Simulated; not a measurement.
Runs of the program on SiTe2. The structure is trigonal, space group P-3m1 (No. 164). Conventional cell: a = 3.800 Å, b = 3.800 Å, c = 7.079 Å, α = 90.00°, β = 90.00°, γ = 120.00°. Te (site symmetry 3m) has 3 Si at 2.72 Å as nearest neighbours. Si (site symmetry -3m) has 6 Te at 2.72 Å as nearest neighbours. The cell comes from a database or a generator and needn't be the stable form of this composition.

```csv
task,level,potentials or basis,k mesh,cutoff (eV),smearing,basis error allowed,mesh quality,gap on the mesh (eV),pressure (GPa),V0 of scaled cells (Å³/atom),B0 (GPa),largest force (eV/Å)
equation of state,r2SCAN,"all-electron LAPW, scalar-relativistic",8 × 8 × 4,-,fermi-dirac 0.05 eV,0.002 eV/atom,not flagged,-,-,29.52,(b),-
band structure,PBEsol,"all-electron LAPW, scalar-relativistic",8 × 8 × 4,183,fermi-dirac 0.05 eV,0.002 eV/atom,not flagged,-,-1.5,-,-,0.08
band structure,r2SCAN,"all-electron LAPW, scalar-relativistic",8 × 8 × 4,183,fermi-dirac 0.05 eV,0.002 eV/atom,not flagged,-,(a),-,-,0.06
band structure,LDA,"all-electron LAPW, scalar-relativistic",8 × 8 × 4,184,fermi-dirac 0.05 eV,0.002 eV/atom,not flagged,-,-2.5,-,-,-
equation of state,PBEsol,"all-electron LAPW, scalar-relativistic",8 × 8 × 4,-,fermi-dirac 0.05 eV,0.002 eV/atom,not flagged,-,-,28.69,58,-
band structure,PBEsol,"all-electron LAPW, non-relativistic",8 × 8 × 4,183,fermi-dirac 0.05 eV,0.002 eV/atom,not flagged,-,-1.2,-,-,0.08
equation of state,PBEsol,"all-electron LAPW, scalar-relativistic",8 × 8 × 4,-,fermi-dirac 0.05 eV,0.001 eV/atom,not flagged,-,-,28.69,58,-
single point,PBEsol,"all-electron LAPW, scalar-relativistic",8 × 8 × 4,202,fermi-dirac 0.05 eV,0.001 eV/atom,not flagged,none,-1.5,-,-,0.08
single point,PBEsol,"all-electron LAPW, scalar-relativistic",5 × 5 × 2,183,fermi-dirac 0.03 eV,0.002 eV/atom,coarse,none,-1.5,-,-,0.06
band structure,PBEsol,"all-electron LAPW, inner shells corrected to Dirac's equation",8 × 8 × 4,183,fermi-dirac 0.05 eV,0.002 eV/atom,not flagged,-,-1.5,-,-,0.08
equation of state,LDA,"all-electron LAPW, scalar-relativistic",8 × 8 × 4,-,fermi-dirac 0.05 eV,0.002 eV/atom,not flagged,-,-,28.16,61,-
phonons,PBEsol,"all-electron LAPW, scalar-relativistic",8 × 8 × 4,201,fermi-dirac 0.05 eV,0.002 eV/atom,not flagged,none,-,-,-,0.08
```

Alike in all rows: no spin polarisation; cell as given.

Estimate the missing entries.

(a) 0.0; (b) 56.

Caveats: some runs use coarse meshes; this functional lacks dispersion, which binds the layers, so the pressure and a relaxed spacing across them are unreliable (some runs); the cell was scaled at fixed shape and fractional positions, which overstates the stiffness of a crystal with free parameters, most of all of layers and chains (some runs); relativity is left out, which matters for the heavier elements (some runs); the k mesh is thin for a metal, which can move the energy by tens of meV per atom (some runs); a metal's response needs a denser mesh (some runs).

A k mesh can miss the band edges, and the runs leave out spin-orbit coupling on Te.

A gap of «none» marks a metal or a gap under the smearing width.

Not every run made on this cell is shown here.

Time and hardware: 12 timed runs behind this needed 2.8 to 84 s of wall time each (median 11 s), on 2 threads of various AMD EPYC and Arm Neoverse processors. For example: PBEsol single point (2 runs, 3 atoms), 2.8 to 7.7 s each; LDA band structure (3 atoms), 9.9 s; r2SCAN band structure (3 atoms), 11 s; LDA equation of state (3 atoms), 40 s; r2SCAN equation of state (3 atoms), 49 s; PBEsol phonon run, 84 s. Launch command of the longest: `dft run input.yaml --threads 2 --pin off --max-ram 8192MiB --backend cpu --events-out ev --progress --plain --runs-dir out`. This isn't a like-for-like benchmark. The hosts were shared with other jobs. The program was a development build.
